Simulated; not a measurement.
# MgH2O2: a single-point run

Aim: a sound single-point run of MgH2O2. The structure is shown as the input types it.

Computed with an electronic-structure code (density functional or hybrid calculation with the settings of its input, plane waves (as first typed), unless a step's input says otherwise).

### 1 The starting structure

It takes space group P-3m1 (No. 164, trigonal). The conventional cell has a = 3.134 Å, b = 3.134 Å, c = 4.613 Å, α = 90.00°, β = 90.00°, γ = 120.00°. Mg (site symmetry -3m) is surrounded by 6 O at 2.09 Å. Around H (site symmetry 3m) lie 1 O at 0.96 Å. Around O (site symmetry 3m) lie 1 H at 0.96 Å.

As a file:

```
CELL_PARAMETERS angstrom
2.71122 -1.56685 0.12016
2.71122 1.56685 0.12016
-0.20432 0.00000 4.60800
ATOMIC_POSITIONS crystal
Mg 0.93852 0.06148 0.00000
H 0.27185 0.39481 0.56674
H 0.60519 0.72815 0.43326
O 0.27185 0.39480 0.77512
O 0.60520 0.72815 0.22488
```

### 2 The run

Input file input.yaml:

```yaml
crystal:
  lattice:
    - [2.7112153715, -1.5668525252, 0.1201587794]
    - [2.7112153715, 1.5668525252, 0.1201587794]
    - [-0.2043174613, 0.0, 4.6079986031]
  atoms:
    - { symbol: Mg, position: [0.938523, 0.061477, 0.0] }
    - { symbol: H, position: [0.2718547725, 0.3948087725, 0.5667385693] }
    - { symbol: H, position: [0.6051912275, 0.7281452275, 0.4332614307] }
    - { symbol: O, position: [0.2718494373, 0.3948034373, 0.7751180266] }
    - { symbol: O, position: [0.6051965627, 0.7281505627, 0.2248819734] }
kpoints:
  mp_grid: { grid: [6, 6, 4] }
hamiltonian:
  xc: pbe
scf:
  occupations: { method: fixed }
  n_extra_bands: 5
  convergence: { dr2_threshold: 1.0 }
  max_iter: 52
output:
  forces: true
  stress: true
  eigenvalues: true
```

On the command line:

```
> dft run input.yaml --threads 4 --pin off --max-ram 4608MiB --backend cpu --events-out ev --progress --plain --runs-dir out
```

**Question.** How will this run end, and is anything wrong with its input?

The program finished normally, with warnings (force scf threshold loose, stress scf threshold loose). Its log warns: «scf.convergence.dr2_threshold = 1e0 eV is looser than this run's default, which is 1e-7 eV or tighter. The error in the forces grows as the threshold's square root ...»

The threshold asked is loose, but the program put off the close and ended at dr2 = 4.6e-10, so little accuracy was lost here.

The test: delete scf.convergence.dr2_threshold (the default then holds).

Of two timed runs behind this (inputs of 5 atoms), the shorter took 0.58 s of wall time and the longer 0.69 s, on 4 threads of Arm Neoverse V2. Among them: PBE single point, 0.69 s. The hosts were shared, and the program was a development build.
